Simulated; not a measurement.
**Run on CrB₂ (P6/mmm) — total moment held at 0.69 μB**

Theory: DFT, LDA, all-electron LAPW, scalar-relativistic.

Command: `dft run input.yaml --threads 2 --pin off --max-ram 6144MiB --backend cpu --events-out ev --progress --plain --runs-dir out`

```yaml
crystal:
  lattice:
    - [2.97, 0.0, 0.0]
    - [-1.485, 2.5720954492, 0.0]
    - [0.0, 0.0, 3.07]
  atoms:
    - { symbol: Cr, position: [0.0, 0.0, 0.0], spin: 0.69 }
    - { symbol: B, position: [0.3333333333, 0.6666666667, 0.5] }
    - { symbol: B, position: [0.6666666667, 0.3333333333, 0.5] }
magnetization:
  spin_polarized: true
  initial_magnetization: 0.69
  spin_locking: { lock_magnetization: hard }
kpoints:
  mp_grid: { grid: [13, 13, 11] }
scf:
  occupations: { method: fermi_dirac, width: 0.03 }
  lower_state_search: "off"
hamiltonian:
  xc: lda
  pseudopotentials: { kind: all_electron, lapw: { basis_error: 0.001 } }
output:
  forces: true
  stress: true
  eigenvalues: false
```

Log:

```
settings of this run that can trade accuracy for cost: output.eigenvalues: false. Do not mix this run's numbers with those of runs without the same settings; the input reference describes each key
LAPW: plane waves up to 9.285 Å⁻¹, error target 1.0e-3 eV per atom; small_component_spin mean_spin; B in spheres of 0.857 Å, 5 of its electrons in bands, Dirac shells []; Cr in spheres of 1.210 Å, 14 of its electrons in bands, Dirac shells [] (how accurate: hamiltonian.pseudopotentials.lapw.basis_error, Limitations)
Engine: dft
Pseudopotentials: kind: all_electron
Pseudopotential: Cr, LAPW, valence charge 14, lapw/all_electron/scalar/gaussian/Cr, Koelling and Harmon's equation, gaussian nucleus
Pseudopotential: B, LAPW, valence charge 5, lapw/all_electron/scalar/gaussian/B, Koelling and Harmon's equation, gaussian nucleus
Functional definition: SPW92
  exchange = slater_x
  correlation = pw_c
Crystal: 3 atoms, lattice volume = 23.452 Å³
Basis set: ecut = 328.4639252367473 eV, 327 PW (Γ), exchange–correlation at level 2
Bands: 17, of which v1, the nominal top of the filled ones, is band 12 counted from 1 (11 counted from 0)
Symmetry: 24 space group operations
Space group: P6/mmm (ITA 191), of the structure as read, at distance tolerance 2.9e-5 Å
Magnetic group: BNS 191.233 (UNI 1463), of the structure as read, at distance tolerance 2.9e-5 Å
k-points: 126 of 1859
Non-local potential: Cr, projectors of the file, none
Non-local potential: B, projectors of the file, none
Initial density: superposition of atomic densities (chi_scale 0.1, normalization cell)
Starting moments: Σ|m| = 0.69 μB on 1 of 3 sites
Initial wavefunctions: plane waves of lowest kinetic energy (no species holds an atomic orbital)
Functional: x = slater, c = lda
iter 1 solved again at ethr=6.95e-2 eV; its pass at ethr=1.00e-1 eV (dr2=1.67e1 eV) is discarded
SCF iter   1: F=—  HF=-29888.769609 eV  |F-HF|=—  |Δ(HF+E_count)|=         —  Δρ=1.08e-1 (↑1.08e-1 ↓1.02e-1)  dr2=1.67e1  dr2_m=2.26e-3  M=0.690 μB ∫|m|=0.690 μB  β_m=0.30  ethr=6.95e-2  ⟨swp⟩=2.0  Hψ=31356  notcnv=0
preconditioner: auto → none  [metal: Δε(μ)=0.004 eV  Ē_g=10.230 eV  σ=0.030 eV  W_gap=0.04  n_scr=8 (ndim 8)  ℏωp=26.6 eV  f_vac=0.000  D(μ)=1.45/eV (n_scr^D=20)  sad-step TF]
iter 2 solved again at ethr=5.17e-4 eV; its pass at ethr=6.95e-2 eV (dr2=1.24e-1 eV) is discarded
SCF iter   2: F=—  HF=-29883.035695 eV  |F-HF|=—  |Δ(HF+E_count)|=    5.73e0  Δρ=1.63e-2 (↑1.63e-2 ↓1.48e-2)  dr2=1.22e-1  dr2_m=5.93e-3  M=0.690 μB ∫|m|=0.696 μB  β_m=0.27  ethr=5.17e-4  ⟨swp⟩=2.9  Hψ=22058  notcnv=0
[...]
the basis was enlarged: its passes take 344.6 KiB over the memory plan, 2 of 2 planned eigensolver slots
[...]
SCF iter   7: F=—  HF=-29882.383119 eV  |F-HF|=—  |Δ(HF+E_count)|=   6.99e-4  Δρ=7.78e-4 (↑7.78e-4 ↓7.54e-4)  dr2=7.90e-4  dr2_m=1.35e-6  M=0.690 μB ∫|m|=0.713 μB  β_m=0.61  ethr=1.09e-5  ⟨swp⟩=2.3  Hψ=12143  notcnv=0
SCF iter   8: F=—  HF=-29882.382906 eV  |F-HF|=—  |Δ(HF+E_count)|=   2.13e-4  Δρ=4.28e-4 (↑4.28e-4 ↓4.15e-4)  dr2=2.37e-4  dr2_m=6.15e-7  M=0.690 μB ∫|m|=0.712 μB  β_m=0.80  ethr=3.29e-6  ⟨swp⟩=2.0  Hψ=11195  notcnv=0
SCF iter   9: F=—  HF=-29882.382815 eV  |F-HF|=—  |Δ(HF+E_count)|=   9.11e-5  Δρ=1.04e-4 (↑1.01e-4 ↓1.04e-4)  dr2=1.34e-5  dr2_m=6.58e-8  M=0.690 μB ∫|m|=0.712 μB  β_m=0.89  ethr=9.87e-7  ⟨swp⟩=2.0  Hψ=11195  notcnv=0
SCF iter  10: F=—  HF=-29882.382809 eV  |F-HF|=—  |Δ(HF+E_count)|=   5.56e-6  Δρ=7.34e-6 (↑7.34e-6 ↓6.53e-6)  dr2=3.72e-8  dr2_m=2.57e-9  M=0.690 μB ∫|m|=0.711 μB  β_m=0.94  ethr=5.59e-8  ⟨swp⟩=2.0  Hψ=11195  notcnv=0
SCF iter  11: F=-29882.382809 eV  HF=-29882.382809 eV  |F-HF|=6.26e-10  |Δ(HF+E_count)|=   7.60e-9  Δρ=9.92e-7 (↑9.92e-7 ↓7.49e-7)  dr2=3.00e-10  dr2_m=6.91e-11  M=0.690 μB ∫|m|=0.711 μB  ethr=1.55e-10  ⟨swp⟩=2.8  Hψ=11477  notcnv=0
SCF 1 converged in 11 iterations: F = -29882.382809 eV  dr2 = 3.00e-10
SCF converged after 11 iterations
Stability checked in part: among states of this total moment the steps that led to this state did not find it unstable. No probe was made; neither looks for a lower state of another moment (fixed_total_moment; see scf.lower_state_search)
Magnetization: 0.6900 μB (12.3450 up, 11.6550 down)
Absolute magnetization: 0.7114 μB (∫|ρ↑−ρ↓|)
Spin contamination: 0.0058 ħ² per cell (⟨S²⟩ above its minimum at these occupations)
Per-site moments (μB) at R_I (Å): [(0.6756698771403311, 1.2103853804315172), (-0.0035831543057522897, 0.8573651369642276), (-0.0035831543057522897, 0.8573651369642276)]
Free energy (F): -29882.382809 eV
Harris-Foulkes:  -29882.382809 eV  (|F-HF|=6.26e-10)
Internal energy: -29882.374855 eV  (E = F + TS)
E sigma→0 (E₀):  -29882.378832 eV
Entropy (-TS):   -0.007954 eV (-2.651 meV/atom)
Fermi energy:    16.713159 (↑ 16.689977, ↓ 16.736341) eV
--- Per-component energies (eV) ---
  E_band       = -751.352575
  E_kinetic    = 30181.126042
  E_xc         = -1482.711737
  E_electrostatic = -58580.789160  (all electrons and nuclei)
  E_smearing   = -0.007954  (= −TS)
  E_closure    = 0.000000  (closes the sum)
  E_atoms      = -29855.777703  (free atoms, spherical and without spin; not in F)
  Σ components = -29882.382809   (vs F -29882.382809, Δ=0.00e0)
  Basis errors (estimates in eV, not in F): energy 4.1e-4 per atom: plane waves 3.6e-4 (1.9e-4 summed), levels above the bands 9.7e-79, relativity 4.5e-9, radial functions 4.7e-5, core shells 1.9e-7; eigenvalues (radial functions only) 2.5e-6; not estimated: angular momenta, meshes, grids; target (lapw.basis_error) 1.0e-3; muffin-tin radii B 0.857 Å, Cr 1.210 Å
--- Forces (eV/Å), atoms counted from 1 ---
  atom   1  Cr     0.00000000     0.00000000     0.00000000
  atom   2  B     -0.00000000    -0.00000000    -0.00000000
  atom   3  B      0.00000000     0.00000000     0.00000000
  max |Σ_I F_I| component: 9.25e-17 eV/Å
--- Stress (GPa, compression-positive) ---
      -18.615717       0.000000       0.000000
        0.000000     -18.615717      -0.000000
        0.000000      -0.000000     -24.232381
  P = ⅓ Tr σ = -20.4879 GPa (-204.879 kbar)
settings of this run that can trade accuracy for cost: output.eigenvalues: false. Do not mix this run's numbers with those of runs without the same settings; the input reference describes each key
```

Site moments (μB): Cr1 0.68, B2 0.00, B3 0.00. Cell moment 0.69 μB.

The magnetic group in the log treats spin as a scalar label, without spin–orbit coupling.

The runs typed with the search for lower states off end where their start leads. None of this fixes the real material's magnetic order: only patterns that fit the cell were computed, without spin fluctuations and on one mesh and smearing, with a functional that can overstate moments.

It took 21 s on 2 threads of Arm Neoverse V1 (shared host), peak memory 0.54 GiB.
